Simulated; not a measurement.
## Run record: bands, slopes and optics on a fine k mesh of AlP (F-43m)

Level of theory: r²SCAN, all-electron LAPW, scalar-relativistic.

The cell comes from a PAW relaxation under the same functional.

Launched as:

```sh
dft run input.yaml --threads 1 --pin off --max-ram 3072MiB --backend cpu --events-out ev --progress --plain --runs-dir out
```

Input file:

```yaml
crystal:
  lattice:
    - [0.0, 2.73922442602, 2.73922442602]
    - [2.73922442602, 0.0, 2.73922442602]
    - [2.73922442602, 2.73922442602, 0.0]
  atoms:
    - { symbol: Al, position: [0.0, 0.0, 0.0] }
    - { symbol: P, position: [0.75, 0.75, 0.75] }
kpoints:
  mp_grid: { grid: [8, 8, 8] }
scf:
  occupations: { method: fixed }
hamiltonian:
  xc: r2scan
  pseudopotentials: { kind: all_electron, lapw: { basis_error: 0.001 } }
output:
  forces: true
  stress: true
  eigenvalues: true
  eigenstates:
    nscf_kmesh: { grid: [12, 12, 12] }
    de_dk: true
    e_range: [-9, 11.9270184018]
  optics:
    e_range: [0, 20]
    de: 0.2
    sigma: 0.2
    bands: { spectra_wanted_up_to: 20 }
    nscf_kmesh: { grid: [12, 12, 12] }
checkpoint:
  write: ck
  write_wavefunctions: false
```

Output:

```
Warning: RAYON_NUM_THREADS=1 ignored (pool sized by the plan → 1); use --threads N
LAPW: plane waves up to 7.508 Å⁻¹, error target 1.0e-3 eV per atom; small_component_spin mean_spin; Al in spheres of 1.217 Å, 11 of its electrons in bands, Dirac shells []; P in spheres of 1.155 Å, 13 of its electrons in bands, ...
Engine: dft, x86_64-unknown-linux-gnu
Pseudopotentials: kind: all_electron
Pseudopotential: Al, LAPW, valence charge 11, lapw/all_electron/scalar/gaussian/Al, Koelling and Harmon's equation, gaussian nucleus
Pseudopotential: P, LAPW, valence charge 13, lapw/all_electron/scalar/gaussian/P, Koelling and Harmon's equation, gaussian nucleus
Functional definition: r2SCAN
  parameter k0 = 0.174
  parameter k1 = 0.065
  parameter a1 = 4.9479
  exchange = r2scan_x(k0 = k0, k1 = k1, a1 = a1)
  correlation = r2scan_c
davidson cushion auto → on  (no smearing: the cushion is to keep the highest requested band from converging to the state above it; pin scf.eigensolver.cushion to override)
Crystal: 2 atoms, lattice volume = 41.107 Å³
Basis set: ecut = 214.78552027734528 eV, 283 PW (Γ), exchange–correlation at level 3
Bands: 16, of which v1, the nominal top of the filled ones, is band 12 counted from 1 (11 counted from 0)
Symmetry: 24 space group operations
Space group: F-43m (ITA 216), of the structure as read, at distance tolerance 3.5e-5 Å
k-points: 29 of 512 (time reversal used)
Non-local potential: Al, projectors of the file, none
Non-local potential: P, projectors of the file, none
Initial density: superposition of atomic densities (chi_scale 0.1, normalization cell, long waves kept (reshape's long-wave potential 0.00 eV rms))
Initial wavefunctions: plane waves of lowest kinetic energy (no species holds an atomic orbital)
Functional: x = r2scan, c = r2scan; τ floored in thin density (d = 2e-4 eV/Å³)
iter 1 solved again at ethr=4.84e-3 eV; its pass at ethr=1.00e-1 eV (dr2=1.16e0 eV) is discarded
[... 4 lines left out ...]
SCF iter   3: F=—  HF=-15924.681110 eV  |F-HF|=—  |Δ(HF+E_count)|=         —  Δρ=6.23e-3  dr2=1.31e-2  dr2_τ=6.00e-5  ethr=3.75e-4  ⟨swp⟩=2.9  Hψ=1335  notcnv=0
the basis was enlarged: its passes take 1.4 MiB over the memory plan, 1 of 1 planned eigensolver slots
SCF iter   4: F=—  HF=-15924.691108 eV  |F-HF|=—  |Δ(HF+E_count)|=   1.00e-2  Δρ=5.09e-4  dr2=9.04e-5  dr2_τ=4.86e-6  ethr=5.45e-5  ⟨swp⟩=3.0  Hψ=1478  notcnv=0
SCF iter   5: F=—  HF=-15924.691298 eV  |F-HF|=—  |Δ(HF+E_count)|=   1.89e-4  Δρ=7.04e-5  dr2=1.41e-6  dr2_τ=3.25e-6  ethr=3.77e-7  ⟨swp⟩=3.5  Hψ=1557  notcnv=0
SCF iter   6: F=—  HF=-15924.691303 eV  |F-HF|=—  |Δ(HF+E_count)|=   4.71e-6  Δρ=1.24e-5  dr2=2.93e-8  dr2_τ=1.93e-9  ethr=5.87e-9  ⟨swp⟩=3.8  Hψ=1568  notcnv=0  defer=1
SCF iter   7: F=—  HF=-15924.691303 eV  |F-HF|=—  |Δ(HF+E_count)|=   2.60e-7  Δρ=2.29e-6  dr2=1.85e-9  dr2_τ=1.86e-9  ethr=1.22e-10  ⟨swp⟩=4.0  Hψ=1614  notcnv=0
SCF iter   8: F=—  HF=-15924.691303 eV  |F-HF|=—  |Δ(HF+E_count)|=   1.47e-8  Δρ=2.65e-7  dr2=3.08e-11  dr2_τ=3.22e-11  ethr=7.71e-12  ⟨swp⟩=3.6  Hψ=1557  notcnv=0
SCF iter   9: F=-15924.691303 eV  HF=-15924.691303 eV  |F-HF|=3.64e-12  |Δ(HF+E_count)|=   1.55e-9  Δρ=2.65e-8  dr2=2.59e-13  dr2_τ=1.45e-13  ethr=1.72e-12 (applied; sched 1.00e-12)  ⟨swp⟩=2.3  Hψ=1316  notcnv=0
SCF 1 converged in 9 iterations: F = -15924.691303 eV  dr2 = 2.59e-13
NSCF: frozen V_eff on 72 k-points
NSCF: frozen V_eff on 1 k-points
NSCF: frozen V_eff on 72 k-points
SCF converged after 9 iterations
Free energy (F): -15924.691303 eV
Harris-Foulkes:  -15924.691303 eV  (|F-HF|=3.64e-12)
Internal energy: -15924.691303 eV  (E = F + TS)
E sigma→0 (E₀):  -15924.691303 eV
Fermi energy:    6.013109 eV
--- Per-component energies (eV) ---
  E_band       = -1556.586434
  E_kinetic    = 15971.625754
  E_xc         = -1147.009610
  E_electrostatic = -30749.307447  (all electrons and nuclei)
  E_smearing   = -0.000000  (= −TS)
  E_closure    = 0.000000  (closes the sum)
  Σ components = -15924.691303   (vs F -15924.691303, Δ=0.00e0)
  Basis errors (estimates in eV, not in F): energy 6.5e-4 per atom: plane waves 6.0e-4 (3.4e-4 summed), levels above the bands 0.0e0, relativity 2.2e-8, radial functions 4.9e-5, core shells 2.9e-13; eigenvalues (radial functions ...
--- Forces (eV/Å), atoms counted from 1 ---
  atom   1  Al    -0.00000000     0.00000000     0.00000000
  atom   2  P      0.00000000    -0.00000000     0.00000000
  max |Σ_I F_I| component: 2.31e-17 eV/Å
--- Stress (GPa, compression-positive) ---
       -0.009549       0.000000      -0.000000
        0.000000      -0.009549       0.000000
       -0.000000       0.000000      -0.009549
  P = ⅓ Tr σ = -0.0095 GPa (-0.095 kbar)
--- Fermi surface from the table of eigenstates not read: on its mesh, or on one of the eight of every second point, the electrons fill whole bands (an insulator's do; a metal wants a denser output.eigenstates.nscf_kmesh) ---
```

The run converged.

Head of optics.tsv:

```
# E[eV]	eps2_xx	eps2_yy	eps2_zz	eps2_xy	eps2_xz	eps2_yz	eps1_xx	eps1_yy	eps1_zz	eps1_xy	eps1_xz	eps1_yz	loss_summed_bands_xx	loss_summed_bands_yy	loss_summed_bands_zz
# format = dft-optics/6
# eps_inf(xx yy zz) = 7.656171 7.656171 7.656171
# eps_inf_bands = summed_not_served
# eps_inf_summed_bands(xx yy zz) = 7.656171 7.656171 7.656171
# k_sum = mesh_points (the levels between the k-points could not be solved for (on LAPW and under a meta-GGA on two components they never are), or show one that a k-point
# eps_inf_relative_error = 0.0018
# f_sum_n_eff(xx yy zz) = 9.917732 9.917732 9.917732 of n_electrons = 24.000000
# loss_f_sum_n_eff(xx yy zz) = 9.917732 9.917732 9.917732
# perfect_screening_sum(xx yy zz) = 0.869386 0.869386 0.869386
# perfect_screening_sum_on_rows(xx yy zz) = 0.868207 0.868207 0.868207
# n_bands = 35
# n_bands_set_by = photon_energy
# valid_up_to_ev = 32.207196
# least_direct_gap_ev = 3.903835e0 at k(fractional) = 0.000000 0.000000 0.000000, k_point = 0, channel = 0, bands = 11 12 (counted from 0)
# evaluated_top_ev = 209.200000
```

Head of eigenstates.tsv:

```
# spin	ik	k_frac_1	k_frac_2	k_frac_3	k_cart_x_inv_ang	k_cart_y_inv_ang	k_cart_z_inv_ang	n_plane_waves	band	set	set_size	e_ev	residual_ev	de_dk_x_ev_times_ang	de_dk_y_ev_t
# format = dft-eigenstates/6
# source = nscf_kmesh_points
# nscf_kmesh_grid = 12 12 12
# nscf_kmesh_shift = 0 0 0
# n_kpoints = 72
# n_rows = 504
# fermi_ev = 6.0131090339008795e0
# fermi_mp_grid = 8 8 8
# fermi_mp_shift = 0 0 0
# fermi_n_kpoints = 29
# fermi_n_bands = 16
# fermi_largest_filled_residual_ev = 1.3330598027347721e-6
# vbm_ev = 6.0131090339008795e0
# cbm_ev = 7.937924927634096e0
# band_edge_residuals_ev = 1.0758593989317096e-6 2.265657572611253e-6
# n_electrons = 2.4e1
# occupation_method = fixed
# xc_rung = meta_gga
# e_minus_fermi_range_ev = -9e0 1.19270184018e1
# overlap = augmented
# smooth_dims = 18 20 20
# scf_smooth_dims = 18 20 20
# fft_grid_basis = 1 0 0 0 1 0 0 0 1
# n_bands_solved = 19
# n_bands_printed_max = 16
# set_resolution_ev = 3.1981539823100355e-6
# degenerate_levels = group_imposed
```

Optical constants:

Independent-particle optical response of a crystal from Kohn-Sham bands on the fine mesh, no local fields or excitons; Cartesian axes as in the input; normal incidence from vacuum, light polarised along x.

- Fine mesh: 12, 12, 12
- Line width: 0.2 eV
- Further gaussian width: 0.3 eV

```csv
photon energy (eV),refractive index,extinction,reflectivity,loss function,absorption (×10⁵ cm⁻¹)
0.4,2.778,0,0.2214,0,0
0.8,2.798,0,0.2242,0,0
1.2,2.835,0,0.2289,0,0
1.6,2.89,0,0.236,0,0
2,2.967,0,0.2459,0,0
2.4,3.076,0,0.2595,0,0
2.8,3.234,0,0.2784,0,0
3.2,3.483,0.007,0.3068,0.0003,0.024
3.6,3.914,0.107,0.3519,0.0036,0.39
4,4.479,0.561,0.4094,0.0121,2.275
4.4,4.796,1.507,0.4651,0.0226,6.721
4.8,4.446,2.624,0.5134,0.0328,12.77
5.2,3.502,3.269,0.5474,0.0435,17.23
5.6,2.667,3.24,0.5545,0.0557,18.39
6,2.178,3.168,0.5674,0.0632,19.27
6.4,1.649,2.998,0.5879,0.0721,19.45
6.8,1.359,2.706,0.5783,0.0875,18.65
7.2,1.198,2.487,0.565,0.1026,18.15
7.6,1.098,2.361,0.5599,0.1128,18.19
8,0.943,2.299,0.5837,0.1137,18.64
8.4,0.718,2.17,0.6251,0.1142,18.47
8.8,0.599,1.909,0.6136,0.1427,17.03
9.2,0.643,1.771,0.5593,0.1807,16.51
9.6,0.585,1.732,0.5753,0.1815,16.85
10,0.518,1.646,0.587,0.1922,16.68
10.4,0.433,1.571,0.6166,0.1932,16.55
10.8,0.371,1.446,0.6264,0.2161,15.82
11.2,0.346,1.354,0.6199,0.2459,15.37
11.6,0.309,1.268,0.6282,0.2697,14.91
12,0.278,1.191,0.6361,0.2956,14.49
12.4,0.232,1.098,0.6596,0.3209,13.8
12.8,0.226,0.987,0.6357,0.4235,12.81
13.2,0.24,0.915,0.5964,0.5474,12.24
13.6,0.241,0.852,0.5741,0.6687,11.74
14,0.24,0.814,0.5634,0.7543,11.55
14.4,0.195,0.758,0.6108,0.788,11.06
14.8,0.171,0.654,0.6206,1.069,9.811
15.2,0.197,0.546,0.5457,1.89,8.416
15.6,0.257,0.488,0.434,2.714,7.713
16,0.285,0.471,0.3909,2.922,7.639
16.4,0.277,0.446,0.3946,3.252,7.413
16.8,0.264,0.388,0.3958,4.232,6.599
17.2,0.277,0.323,0.3619,5.474,5.624
17.6,0.289,0.262,0.3323,6.555,4.67
18,0.329,0.186,0.2691,5.997,3.387
18.4,0.389,0.15,0.2027,3.862,2.802
18.8,0.432,0.134,0.1644,2.764,2.557
19.2,0.454,0.122,0.1471,2.266,2.369
19.6,0.471,0.088,0.1323,1.566,1.741
20,0.5,0.062,0.1128,0.9674,1.262
```

**Dielectric function**

- Fine mesh: 12, 12, 12
- Line width: 0.2 eV
- Further gaussian width: 0.3 eV

```
photon energy (eV)  dielectric real xx  dielectric imag xx
               0.4               7.715                   0
               0.8               7.831                   0
               1.2               8.036                   0
               1.6               8.349                   0
                 2               8.804                   0
               2.4               9.464                   0
               2.8               10.46               0.001
               3.2               12.13               0.051
               3.6                15.3               0.837
                 4               19.75               5.028
               4.4               20.73               14.46
               4.8               12.88               23.34
               5.2                1.58                22.9
               5.6              -3.385               17.29
                 6              -5.295                13.8
               6.4              -6.268               9.888
               6.8              -5.477               7.352
               7.2              -4.749               5.956
               7.6              -4.371               5.184
                 8              -4.395               4.336
               8.4              -4.192               3.114
               8.8              -3.286               2.287
               9.2              -2.723               2.277
               9.6              -2.657               2.027
                10              -2.442               1.704
              10.4              -2.279               1.361
              10.8              -1.952               1.072
              11.2              -1.713               0.938
              11.6              -1.514               0.783
                12              -1.342               0.661
              12.4              -1.152               0.509
              12.8              -0.924               0.445
              13.2               -0.78               0.439
              13.6              -0.668               0.411
                14              -0.604               0.391
              14.4              -0.536               0.295
              14.8              -0.399               0.223
              15.2               -0.26               0.215
              15.6              -0.172               0.251
                16               -0.14               0.269
              16.4              -0.122               0.247
              16.8               -0.08               0.205
              17.2              -0.028               0.178
              17.6               0.015               0.151
                18               0.074               0.122
              18.4               0.129               0.117
              18.8               0.169               0.116
              19.2               0.191                0.11
              19.6               0.214               0.083
                20               0.246               0.062
```

**Optical peaks**

Highest local maxima between 0.6 eV and the top less 1.5 eV.

- Fine mesh: 12, 12, 12
- Window top: 20 eV
- Line width: 0.2 eV
- Further gaussian width: 0.3 eV
- Highest loss peak energy x: 17.75 eV
- Highest loss peak height x: 6.81
- Highest eps2 peak energy x: 4.983 eV
- Highest eps2 peak height x: 24.4
- Dielectric electronic (x, y, z): 7.656, 7.656, 7.656
- Refractive index at 1 eV, x-polarised: 2.815

Caveats: semilocal gaps are low, and what follows the gap (onsets, screening, light masses) shifts with it; spectra summed at the mesh points alone.

It took 14 s on 1 thread of Intel(R) Xeon(R) 6975P-C (Granite Rapids), on a shared host, peak memory 0.33 GiB.
